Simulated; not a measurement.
A first try at a ranking of polymorphs by energy of 2 structures of TiH, using the program's Python interface.

The script, `polymorphs.py`:
```python
# -*- coding: utf-8 -*-
'''Polymorphs of TiH, after relaxing cells and atoms.'''

import csv

import dft as az
from ase import Atoms
import numpy as np

FUNCTIONAL = 'PBEsol'
CUTOFF_EV = 420
K_SPACING = 0.3
SMEARING = 'fermi_dirac'
SIGMA = 0.05


def ground_state(name, crystal):
    calc = (
        crystal.calculation()
        .functional(FUNCTIONAL)
        .basis(CUTOFF_EV)
        .kpoints(spacing=K_SPACING)
        .occupations(SMEARING, width=SIGMA)
        .stress()
        .band_table()
    )
    calc = calc.relax(force_tolerance=0.03, max_steps=30, cell=True)
    return calc.run(threads=1)


def volume_per_atom(outcome):
    return abs(np.linalg.det(outcome.lattice.cell_ang)) / len(outcome.lattice.sites)


def pressure_gpa(outcome):
    return float(np.trace(outcome.report['stress_gpa']) / 3)


def main():
    phases = {}
    atoms = Atoms(
        ['Ti', 'Ti', 'H', 'H'],
        scaled_positions=[
            (0.0, 0.0, 0.0),
            (0.0, 0.0, 0.5),
            (2 / 3, 1 / 3, 0.75),
            (1 / 3, 2 / 3, 0.25),
        ],
        cell=[
            (2.877582, 0.0, 0.0),
            (-1.438791, 2.492059, 0.0),
            (0.0, 0.0, 5.263294),
        ],
        pbc=[True, False, False],
    )
    p6_3_mmc = az.Crystal.from_ase(atoms)
    phases['P6_3/mmc'] = p6_3_mmc
    p4_2_mmc = (
        az.Lattice.from_parameters(2.947493, 2.947493, 4.56814, alpha=90.0, beta=90.0, gamma=90.0)
        .atom('Ti', (0.5, 0.0, 0.5))
        .atom('Ti', (0.0, 0.5, 0.0))
        .atom('H', (0.0, 0.0, 0.25))
        .atom('H', (0.0, 0.0, 0.75))
    )
    phases['P4_2/mmc'] = p4_2_mmc

    done = {}
    for name, crystal in phases.items():
        done[name] = ground_state(name, crystal)
        print(f'{name}: {done[name].report["energy_sigma0_ev"]:.4f} eV, {len(done[name].lattice.sites)} atoms')

    energy = {name: o.report['energy_sigma0_ev'] / len(o.lattice.sites) for name, o in done.items()}
    lowest = min(energy.values())
    rows = [(name, len(o.lattice.sites), 1000 * (energy[name] - lowest), volume_per_atom(o), pressure_gpa(o)) for name, o in done.items()]
    rows.sort(key=lambda row: row[2])
    with open('polymorphs.csv', 'w', newline='') as handle:
        writer = csv.writer(handle)
        writer.writerow(['phase', 'atoms', 'dE (meV/atom)', 'V (A^3/atom)', 'P (GPa)'])
        writer.writerows([round(v, 4) if isinstance(v, float) else v for v in row] for row in rows)
    print(open('polymorphs.csv').read())
    print('order:', ' < '.join(row[0] for row in rows))


if __name__ == '__main__':
    main()
```

```console
$ python polymorphs.py
Traceback (most recent call last):
  File "polymorphs.py", line 85, in <module>
    main()
    ~~~~^^
  File "polymorphs.py", line 56, in main
    p6_3_mmc = az.Crystal.from_ase(atoms)
  ...
dft.errors.InputError: the structure repeats along (True, False, False), a wire, which no run serves: with all three repeating it runs with its images, in a cell whose vacuum keeps them apart (no .periodic, atoms.pbc = True or periodic_images=True)  [crystal.periodic]
```
(Library frames cut from the traceback.)

Why does it end like this?

The fault: the ASE cell isn't periodic along all axes. The change:

The script, `polymorphs.py`:
```python
# -*- coding: utf-8 -*-
'''Polymorphs of TiH, after relaxing cells and atoms.'''

import csv

import dft as az
from ase import Atoms
import numpy as np

FUNCTIONAL = 'PBEsol'
CUTOFF_EV = 420
K_SPACING = 0.3
SMEARING = 'fermi_dirac'
SIGMA = 0.05


def ground_state(name, crystal):
    calc = (
        crystal.calculation()
        .functional(FUNCTIONAL)
        .basis(CUTOFF_EV)
        .kpoints(spacing=K_SPACING)
        .occupations(SMEARING, width=SIGMA)
        .stress()
        .band_table()
    )
    calc = calc.relax(force_tolerance=0.03, max_steps=30, cell=True)
    return calc.run(threads=1)


def volume_per_atom(outcome):
    return abs(np.linalg.det(outcome.lattice.cell_ang)) / len(outcome.lattice.sites)


def pressure_gpa(outcome):
    return float(np.trace(outcome.report['stress_gpa']) / 3)


def main():
    phases = {}
    atoms = Atoms(
        ['Ti', 'Ti', 'H', 'H'],
        scaled_positions=[
            (0.0, 0.0, 0.0),
            (0.0, 0.0, 0.5),
            (2 / 3, 1 / 3, 0.75),
            (1 / 3, 2 / 3, 0.25),
        ],
        cell=[
            (2.877582, 0.0, 0.0),
            (-1.438791, 2.492059, 0.0),
            (0.0, 0.0, 5.263294),
        ],
        pbc=True,
    )
    p6_3_mmc = az.Crystal.from_ase(atoms)
    phases['P6_3/mmc'] = p6_3_mmc
    p4_2_mmc = (
        az.Lattice.from_parameters(2.947493, 2.947493, 4.56814, alpha=90.0, beta=90.0, gamma=90.0)
        .atom('Ti', (0.5, 0.0, 0.5))
        .atom('Ti', (0.0, 0.5, 0.0))
        .atom('H', (0.0, 0.0, 0.25))
        .atom('H', (0.0, 0.0, 0.75))
    )
    phases['P4_2/mmc'] = p4_2_mmc

    done = {}
    for name, crystal in phases.items():
        done[name] = ground_state(name, crystal)
        print(f'{name}: {done[name].report["energy_sigma0_ev"]:.4f} eV, {len(done[name].lattice.sites)} atoms')

    energy = {name: o.report['energy_sigma0_ev'] / len(o.lattice.sites) for name, o in done.items()}
    lowest = min(energy.values())
    rows = [(name, len(o.lattice.sites), 1000 * (energy[name] - lowest), volume_per_atom(o), pressure_gpa(o)) for name, o in done.items()]
    rows.sort(key=lambda row: row[2])
    with open('polymorphs.csv', 'w', newline='') as handle:
        writer = csv.writer(handle)
        writer.writerow(['phase', 'atoms', 'dE (meV/atom)', 'V (A^3/atom)', 'P (GPa)'])
        writer.writerows([round(v, 4) if isinstance(v, float) else v for v in row] for row in rows)
    print(open('polymorphs.csv').read())
    print('order:', ' < '.join(row[0] for row in rows))


if __name__ == '__main__':
    main()
```

With that change:

Output of `python polymorphs.py`:
```text
P6_3/mmc: -4979.9680 eV, 4 atoms
P4_2/mmc: -4980.7821 eV, 4 atoms
phase,atoms,dE (meV/atom),V (A^3/atom),P (GPa)
P4_2/mmc,4,0.0,9.6825,-0.0095
P6_3/mmc,4,203.5193,9.0244,-0.0088

order: P4_2/mmc < P6_3/mmc
```

Notes:
- Total energies depend on the potentials; only differences at equal settings carry meaning.
- For the metals among these phases the mesh is modest: differences between phases can be off by up to 40 meV an atom.
- Pressure is positive in compression.
- The cells come from databases of deposited and of computed structures, and not all need be stable phases.
- The ranking holds among these structures alone, at zero temperature; the ground state may be another structure. Differences under about 40 meV an atom lie within the error of mesh and functional.
- Timing: 16 s on 1 thread of Arm Neoverse V2, with other jobs on the host, peak memory 0.41 GiB.

(A comment or docstring line of the script was reworded after the run, the code is as it ran; lines on the test bed's own set-up are left out of the output.)
